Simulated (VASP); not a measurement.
# WS2 in VASP: a series of runs, part 2 of 2

VASP 6.6.1.

## (4) Relaxation of cell and atoms, PBE+D3(BJ)

File INCAR:

```
PREC = Accurate
ENCUT = 600
EDIFF = 1E-6
ISMEAR = 0
SIGMA = 0.03
LREAL = F
LASPH = T
NELM = 80
ALGO = Normal
ISIF = 3
LWAVE = F
LCHARG = F
GGA = PE
IVDW = 12
IBRION = 2
NSW = 90
EDIFFG = -0.01
LATTICE_CONSTRAINTS = .TRUE. .TRUE. .FALSE.
```

File KPOINTS:

```
Automatic mesh
0
Gamma
  12 12 1
```

File POSCAR:

```
WS2
1.0
    3.1800000000      0.0000000000      0.0000000000
   -1.5900000000      2.7539607800      0.0000000000
    0.0000000000      0.0000000000     21.1250000000
S W
2 1
Direct
    0.3333333300      0.6666666700      0.4260355000
    0.3333333300      0.6666666700      0.5739645000
    0.6666666700      0.3333333300      0.5000000000
```

Potentials or basis: VASP PAW PBE potentials, release 64 (S, W_sv).

Started as:

```
> cat potpaw_PBE.64/S/POTCAR potpaw_PBE.64/W_sv/POTCAR > POTCAR
> mpirun -np 1 vasp_std > vasp.out
```

OUTCAR:

```text
PREC = Accurate
   ENCUT = 600
   EDIFF = 1E-6
   ISMEAR = 0
   LREAL = F
   LASPH = T
   NELM = 80
   ISIF = 3
   GGA = PE
   IVDW = 12
   IBRION = 2
   NSW = 90
   EDIFFG = -0.01
 IVDW          = 12

 ion  position               nearest neighbor table
   1  0.333  0.667  0.426-   3 2.41   3 2.41   3 2.41
   2  0.333  0.667  0.574-   3 2.41   3 2.41   3 2.41
   3  0.667  0.333  0.500-   1 2.41   2 2.41   1 2.41   2 2.41   1 2.41   2 2.41

  LATTYP: Found a hexagonal cell.
 ALAT       =     3.1800000000
 C/A-ratio  =     6.6430817610

  Lattice vectors:

 A1 = (   3.1800000000,   0.0000000000,   0.0000000000)
 A2 = (  -1.5900000000,   2.7539607800,   0.0000000000)
 A3 = (   0.0000000000,   0.0000000000,  21.1250000000)

Analysis of symmetry for initial positions (statically):
=====================================================================
 Subroutine PRICEL returns:
 Original cell was already a primitive cell.

 Routine SETGRP: Setting up the symmetry group for a
 hexagonal supercell.

 Subroutine GETGRP returns: Found 12 space group operations
 (whereof 12 operations were pure point group operations)
 out of a pool of 24 trial point group operations.

The static configuration has the point symmetry D_3h.

[... 133 lines left out ...]
   GGA     = PE    functional components
   LHFCALC =     F    Hartree Fock is set to
   AEXX    =    0.0000 exact exchange contribution
   IVDW    =    12    specifies the selected vdW correction
   LEPSILON=     F    determine dielectric tensor
   LRPA    =     F    only Hartree local field effects (RPA)
 conjugate gradient relaxation of ions
 non-spin polarized calculation
 Gauss-broadening in eV      SIGMA  =   0.03
  energy-cutoff  :      600.00
  volume of cell :      185.00
 maximum number of plane-waves:      6213
 NGX is ok and might be reduce to    28
   NGX = 13   NGY = 13   NGZ = 85

--------------------------------------- Ionic step        1  -------------------------------------------

 number of electron      26.0000000 magnetization

 Free energy of the ion-electron system (eV)
  ---------------------------------------------------
  ext. energy  EPLUGINS =         0.00000000
  ---------------------------------------------------
  free energy    TOTEN  =       -23.67203585 eV

  energy without entropy =      -23.67203585  energy(sigma->0) =      -23.67203585

------------------------ aborting loop because EDIFF is reached ----------------------------------------

 Edisp (eV)   -0.92069

 E8    (eV) :    -0.4139
[... 155 lines left out ...]
--------------------------------------- Ionic step        5  -------------------------------------------

 number of electron      25.9999999 magnetization

 Free energy of the ion-electron system (eV)
  ---------------------------------------------------
  ext. energy  EPLUGINS =         0.00000000
  ---------------------------------------------------
  free energy    TOTEN  =       -23.66702536 eV

  energy without entropy =      -23.66702536  energy(sigma->0) =      -23.66702536

 E-fermi :  -1.8705     XC(G=0):  -3.6951

 val. band max:       -2.0112560897   @ k =   0.3333   0.3333   0.0000
 cond. band min:      -0.0879895727   @ k =   0.3333   0.3333   0.0000
 fundamental gap:      1.9232665170
 Fermi energy:        -1.8705197947

 k-point     1 :       0.0000    0.0000    0.0000
  band No.  band energies     occupation
      1     -76.0199      2.00000
      2     -40.2710      2.00000
      3     -40.0971      2.00000
      4     -40.0971      2.00000
      5     -16.8336      2.00000
      6     -15.2100      2.00000
[... 403 lines left out ...]
  FREE ENERGIE OF THE ION-ELECTRON SYSTEM (eV)
  ---------------------------------------------------
  free  energy   TOTEN  =       -24.5976287766 eV

  energy  without entropy=      -24.5976287766  energy(sigma->0) =      -24.59762878

 reached required accuracy - stopping structural energy minimisation
```

OSZICAR:

```text
N       E                     dE             d eps       ncg     rms          rms(c)
DAV:   1     0.197122967567E+03    0.19712E+03   -0.14415E+04   798   0.137E+03
DAV:   2    -0.820751009568E+01   -0.20533E+03   -0.20230E+03   853   0.276E+02
DAV:   3    -0.247872670096E+02   -0.16580E+02   -0.16539E+02   885   0.801E+01
DAV:   4    -0.250599310750E+02   -0.27266E+00   -0.27219E+00   867   0.118E+01
[... 45 lines left out ...]
   4 F= -.24597619E+02 E0= -.24597619E+02  d E =-.143146E-02
       N       E                     dE             d eps       ncg     rms          rms(c)
DAV:   1    -0.236670231013E+02    0.42117E-04   -0.12135E-03   646   0.199E-01    0.243E-02
DAV:   2    -0.236670254686E+02   -0.23674E-05   -0.61258E-05   754   0.533E-02    0.143E-02
DAV:   3    -0.236670253595E+02    0.10912E-06   -0.14761E-06   568   0.881E-03
   5 F= -.24597629E+02 E0= -.24597629E+02  d E =-.144142E-02
```

Run time: 1.9 min. Hardware: 1 thread of Intel Xeon 6975P-C (Granite Rapids), shared host; peak memory 0.43 GiB.

Results:

```yaml
Free_energy: -24.5976 eV
Relaxed_volume: 60.88 Å³/atom
Relaxed_cell: a = 3.160 Å, b = 3.160 Å, c = 21.125 Å, α = 90.00°, β = 90.00°, γ = 120.00°
Space_group_after_relaxing_to_0.05_Å: P-6m2 (No. 187)
Energy_gained_by_relaxing: 1.6 meV/atom
Ionic_steps: 5
Band_gap_on_the_k_mesh: 1.92 eV, direct
Dispersion_energy_per_atom: -0.310 eV
```

Step by step:
```tsv
step	energy change (eV)	largest force (eV/Å)	pressure (GPa)	volume (Å³)
1	0.0000	0.1271	-0.17	185.00
2	-0.0030	0.1841	0.38	182.11
3	-0.0035	0.1691	0.23	182.85
4	-0.0049	0.0129	-0.02	182.61
5	-0.0049	0.0003	0.01	182.63
```

Final structure:
```
CELL_PARAMETERS angstrom
3.15951 0.00000 0.00000
-1.57976 2.73622 0.00000
0.00000 0.00000 21.12500
ATOMIC_POSITIONS crystal
S 0.33333 0.66667 0.42539
S 0.33333 0.66667 0.57461
W 0.66667 0.33333 0.50000
```

Caveat: spin-orbit coupling is left out, which moves the levels of the heavy elements. A hybrid or GW would open this gap; PBE tends to underestimate it.
